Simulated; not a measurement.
HBr on several surfaces: where does it stick?

Plane-wave DFT, PBE+D3(BJ), scalar-relativistic PAW potentials, cutoff 420 eV, no spin-orbit coupling; no spin polarisation. One HBr on the relaxed slab of each surface, relaxed from 2 to 3 starts; the lowest end is kept. E_ads counts from the clean slab and the free molecule, negative is bound, no zero-point or thermal terms.

| surface | area per molecule (Å²) | slab thickness (Å) |
| --- | --- | --- |
| ZnS (F-43m)(110), top plane ZnS | 41 | 5.7 |
| W (Im-3m)(110), top plane W | 28 | 4.5 |
| GaAs (F-43m)(110), top plane GaAs closed with H | 46 | 6.0 |
| TaN (P-6m2)(100), top plane Ta | 34 | 5.9 |
| Ti (P6_3/mmc)(001), top plane Ti | 29 | 6.9 |

Order the surfaces by binding, and say what becomes of the molecule.

```tsv
surface	E_ads (eV)	ends as	lowest atom over the slab (Å)
TaN (P-6m2)(100), top plane Ta	-4.30	Br + H	1.29
Ti (P6_3/mmc)(001), top plane Ti	-3.64	Br + H	-1.13
W (Im-3m)(110), top plane W	-3.18	Br + H	1.00
ZnS (F-43m)(110), top plane ZnS	-0.95	Br + H	0.63
GaAs (F-43m)(110), top plane GaAs closed with H	-0.33	one piece	0.95
```

What does that mean for selective growth or etching at 400 K?

Where it stays in one piece the residence time is τ = 10⁻¹³ s × exp(−E_ads/k_BT): GaAs (F-43m)(110), top plane GaAs closed with H 10^-9 s. Where it came apart without a barrier in the relaxation, the energy is that of a reaction, and the way back is recombination. The spread of 3.97 eV between the strongest and the weakest surface is 115 k_BT, which favours TaN (P-6m2)(100), top plane Ta. Selectivity in a process also hangs on barriers, coverage, defects and the groups that really cover the surface; few starts were tried, so lower ends can exist.

Spin-orbit coupling, left out, matters for the members with heavy elements. Slabs are thin, meshes coarse (errors of a tenth or two of an eV), and their faces ideal or simply closed, not reconstructed as in a reactor.

Cost: about 160 core-minutes for the runs cited, on Arm Neoverse V1, Intel Xeon 6975P-C (Granite Rapids), AMD EPYC 9R45 (Zen 5) and other processors (shared hosts).